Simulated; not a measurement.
Crystal: YbSi2.

```
CELL_PARAMETERS angstrom
3.77100 0.00000 0.00000
-1.88550 3.26578 0.00000
0.00000 0.00000 4.09800
ATOMIC_POSITIONS crystal
Yb 0.00000 0.00000 0.00000
Si 0.66667 0.33333 0.50000
Si 0.33333 0.66667 0.50000
```

```yaml
Program: an electronic-structure code
Task: single point
Functional: PBE
Potentials_or_basis: built-in PAW
Cutoff: "420 eV (not typed: the program's choice for these potentials)"
k_mesh: 8 × 8 × 7
Occupations: fermi-dirac, width 0.05 eV
Spin: collinear spin, ferromagnetic start
Starting_moments: "[1.0, 0.0, 0.0] μB"
```

On this cell: pressure 15.0 GPa; largest force under 0.003 eV/Å; net moment 0.00 μB per cell; band gap on the k mesh none (metal or under the smearing width).

The same run follows on a disturbed copy (atoms moved at random, drawn with an rms of 0.05 Å):

```xyz
3
Lattice="3.7710 0.0000 0.0000 -1.8855 3.2658 0.0000 0.0000 0.0000 4.0980" Properties=species:S:1:pos:R:3 pbc="T T T"
Yb   -0.0249   -0.0179    0.0127
Si    1.9513    1.0904    2.0319
Si   -0.0109    2.1655    2.0767
```

Q: What changes?

A: The energy (extrapolated to zero smearing) moves by +23.1 meV/atom; pressure 15.5 GPa; largest force 1.778 eV/Å; net moment 0.00 μB per cell; band gap on the k mesh none (metal or under the smearing width).

Forces on the atoms (eV/Å):
```
Yb   0.310  0.060 -0.071
Si  -1.726 -0.425 -0.026
Si   1.416  0.365  0.098
```

Stress tensor (GPa, compression positive):
```
24.15  4.86  0.08
 4.86 21.94  0.04
 0.08  0.04  0.51
```

Caveats: spin-orbit coupling is left out, which moves the levels of the heavy elements; without U or exact exchange the f levels are misplaced, which can close gaps and shift moments and volumes; the starting moments weren't kept; so large a pressure means that the cell lies far from this level's equilibrium, or that cutoff or potentials fall short (some runs).

Cost: of two timed runs behind this (PBE single point; inputs of 3 atoms), the shorter took 1.3 s of wall time and the longer 11 s, on 2 threads of AMD EPYC 9R45 (Zen 5). Launch command: `dft run input.yaml --threads 2 --pin off --max-ram 5120MiB --backend cpu --events-out ev --progress --plain --runs-dir out`. The hosts were shared, so the times are rough. The program was a development build.
